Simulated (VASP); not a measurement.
A calculation with VASP 6.6.1 of Ni3Sn (native input, structure from a POSCAR):

INCAR

```
PREC = Accurate ; ENCUT = 520
EDIFF = 1E-6 ; ISMEAR = 0
SIGMA = 0.1 ; LREAL = False
LASPH = True ; NELM = 100
ALGO = Normal ; ISIF = 2
LWAVE = False ; LCHARG = False
ISPIN = 2 ; MAGMOM = 0 1 1 1
LORBIT = 11 ; LMAXMIX = 4
GGA = PS ; NBANDS = 34
```

Contents of KPOINTS:

```
regular mesh
0
Gamma
  8 8 8
```

The input POSCAR:

```
Ni3Sn
4.2285
    0.000000000000      0.707106538962      0.707106538962
    0.707106538962      0.000000000000      0.707106538962
    0.707106538962      0.707106538962      0.000000000000
Sn Ni
1 3
Direct
    0.0000000000      0.0000000000      0.0000000000
    0.7500000000      0.7500000000      0.7500000000
    0.2500000000      0.2500000000      0.2500000000
    0.5000000000      0.5000000000      0.5000000000
```

Potentials or basis: VASP PAW PBE potentials, release 64 (Sn_d, Ni).

Launch:

```bash
$ cat potpaw_PBE.64/Sn_d/POTCAR potpaw_PBE.64/Ni/POTCAR > POTCAR
$ mpirun -np 1 vasp_std > vasp.out
```

Problem. Write the same calculation in another form: ASE script, structure typed inline.

Solution. As run:

run.py

```python
from ase import Atoms
from ase.calculators.vasp import Vasp
from ase.dft.bandgap import bandgap

atoms = Atoms(
    ['Sn', 'Ni', 'Ni', 'Ni'],
    cell=[[0.0, 2.99, 2.99], [2.99, 0.0, 2.99], [2.99, 2.99, 0.0]],
    scaled_positions=[[0.0, 0.0, 0.0], [0.75, 0.75, 0.75], [0.25, 0.25, 0.25], [0.5, 0.5, 0.5]],
    pbc=True,
)
atoms.set_initial_magnetic_moments([0.0, 1.0, 1.0, 1.0])
calc = Vasp(
    directory='calc',
    xc='pbesol',
    pp='PBE',
    setups='recommended',
    prec='Accurate',
    encut=520,
    ediff=1e-06,
    ismear=0,
    sigma=0.1,
    lreal=False,
    lasph=True,
    nelm=150,
    algo='Normal',
    isif=2,
    lwave=False,
    lcharg=False,
    ispin=2,
    lorbit=11,
    lmaxmix=4,
    kpts=[8, 8, 8],
    gamma=True,
)
atoms.calc = calc

print('energy (eV):', atoms.get_potential_energy())
print('free energy (eV):', atoms.get_potential_energy(force_consistent=True))
print('forces (eV/A):')
print(atoms.get_forces())
print('stress (eV/A^3, Voigt):', atoms.get_stress())
print('Fermi level (eV):', calc.get_fermi_level())
print('moment (muB):', atoms.get_magnetic_moment())
print('site moments (muB):', atoms.get_magnetic_moments())
gap, top, bottom = bandgap(calc)
print('band gap (eV):', gap, 'from (spin, k, band)', top, 'to', bottom)
```

Potentials or basis: VASP PAW PBE potentials, release 64 (Sn_d, Ni).

Launch:

```bash
$ python run.py
```

Both were run:

|  | native input, structure from a POSCAR | ASE script, structure typed inline |
| --- | --- | --- |
| Pressure | -10.6 GPa | -10.6 GPa |
| Band gap on the k mesh | none (metal or under the smearing width) | none (metal or under the smearing width) |
| Net moment | 0.00 μB per cell | 0.00 μB per cell |
| Valence electrons inside the program's atomic spheres | Sn 12.46; Ni 9.29, 9.18 | Sn 12.46; Ni 9.29, 9.18 |

Keys that steer only the numerical path or the files written may differ.

Caveat: the PAW data sets were made with another functional, which shifts forces and pressure a little.

Cost: of two timed runs behind this (PBEsol single point; inputs of 4 atoms), the shorter took 86 s of wall time and the longer 1.7 min, on one MPI rank of Intel Xeon Platinum 8375C (Ice Lake). The hosts were shared with other jobs, which can slow a run.
